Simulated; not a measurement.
Runs of the program on TiTe2. It takes space group P-3m1 (No. 164, trigonal). The conventional cell has a = 3.777 Å, b = 3.777 Å, c = 6.498 Å, α = 90.00°, β = 90.00°, γ = 120.00°. Te (site symmetry 3m) has 3 Ti at 2.77 Å as nearest neighbours. Ti (site symmetry -3m) has 6 Te at 2.77 Å as nearest neighbours.

```csv
level,cutoff (eV),pressure (GPa),largest force (eV/Å)
LDA,221,-4.1,(b)
PBE,222,0.9,0.01
r2SCAN,222,0.9,0.22
PBEsol,221,(a),0.13
```

Alike in all rows: task band structure; potentials or basis all-electron LAPW, scalar-relativistic; no spin polarisation; cell as given; k mesh 8 × 8 × 4; smearing fermi-dirac 0.05 eV; basis error allowed 0.002 eV/atom.

**Question.** Estimate the missing entries.

**Answer.** (a) -2.3; (b) 0.31.

Caveats: this functional lacks dispersion, which binds the layers, so the pressure and a relaxed spacing across them are unreliable (some runs).

Timing: 4 timed runs behind this (inputs of 3 atoms) took 13 to 16 s of wall time each, on 2 threads of Arm Neoverse V2. Of these: LDA band structure, 13 s; r2SCAN band structure, 16 s. This isn't a like-for-like benchmark. The hosts were shared, and the program was a development build.
